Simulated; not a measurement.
The calculation used an electronic-structure code, DFT PBE, scalar-relativistic, plane waves, PAW. All cells share a 420 eV cutoff and Γ-centred k meshes spaced at most about 0.3 Å⁻¹ (about 0.25 or finer for metals, 2π included). No spin polarisation.

Temperature and zero-point effects are left out.

Two relaxed structures of SbAs:

A.

```xyz
8
Lattice="11.7840 0.0000 0.0000 0.0000 4.0462 0.0000 0.0000 0.0000 4.6737" Properties=species:S:1:pos:R:3 pbc="T T T"
Sb    1.5691    1.0115    0.5868
Sb   10.2149    3.0346    4.0868
Sb    4.3229    3.0346    2.9237
Sb    7.4611    1.0115    1.7500
As   10.1171    1.0115    2.2697
As    1.6669    3.0346    2.4039
As    7.5589    3.0346    4.6066
As    4.2251    1.0115    0.0671
```

B.

```xyz
2
Lattice="2.0518 1.1846 3.6750 -2.0518 1.1846 3.6750 0.0000 -2.3692 3.6750" Properties=species:S:1:pos:R:3 pbc="T T T"
Sb    0.0000    0.0000    8.4850
As    0.0000    0.0000    2.5400
```

Problem. Which is lower in energy, and by how much?

Solution. B is lower, by 29 meV/atom. A has the GeS type, space group Pnma (No. 62), 27.9 Å³/atom and no gap on its mesh; B has space group R3m (No. 160), 26.8 Å³/atom and no gap. Counting As atoms around Sb (those within 1.25 times the shortest such distance or 1.15 times the sum of covalent radii; a plus sign parts nearer from farther groups), A has Sb 3 and B has Sb 3+3. Origin: A, invented; B, reached from a Materials Project cell, among other starts.

The k mesh leaves some 4 meV/atom of noise in the energy of each metallic cell. Weakly bound directions are ill-defined at this level, which has no dispersion term (Pnma), and this can change margins and order among such cells. These runs have no spin–orbit coupling, which can matter for Sb. The zero gap of Pnma, R3m may come from the functional, which often closes small gaps. Cells relaxed within their symmetry can be saddle points.
